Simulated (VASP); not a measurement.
SnS, 4 atoms in the cell. The structure is orthorhombic, space group Cmcm (No. 63). The conventional cell has a = 4.040 Å, b = 11.303 Å, c = 4.041 Å, α = 90.00°, β = 90.00°, γ = 90.00°. Sn (site symmetry m2m) has 5 S at 2.59 to 2.87 Å as nearest neighbours. Around S (site symmetry m2m) lie 5 Sn at 2.59 to 2.87 Å. Measurements of this composition are mostly on another form, of space group No. 62.

| Quantity | Value |
| --- | --- |
| Program | VASP 6.6.1 |
| Task | single point |
| Functional | PBEsol |
| Potentials or basis | VASP PAW PBE potentials, release 64 (Sn_d, S) |
| Cutoff | 520 eV |
| k mesh | 10 × 10 × 8 |
| Occupations | gaussian, width 0.1 eV |
| Spin | non-collinear spin, zero start, spin-orbit coupling |
| Starting moments | [[0.0, 0.0, 0.0], [0.0, 0.0, 0.0], [0.0, 0.0, 0.0], [0.0, 0.0, 0.0]] μB |
| Further INCAR settings | ALGO = Normal; EDIFF = 1e-06; NBANDS = 54 |

Potentials or basis: VASP PAW PBE potentials, release 64 (Sn_d, S).

Run with:

```sh
$ cat potpaw_PBE.64/Sn_d/POTCAR potpaw_PBE.64/S/POTCAR > POTCAR
$ mpirun -np 1 vasp_ncl > vasp.out
```

Hardware: 1 thread of Intel(R) Xeon(R) 6975P-C (Granite Rapids), with other jobs on the host.

Question: Estimate the wall time of this run.

Answer: Wall time 17 min on 1 thread of Intel(R) Xeon(R) 6975P-C (Granite Rapids), on a shared host, peak memory 1.2 GiB. Counts: scf iterations 13, k points 155.
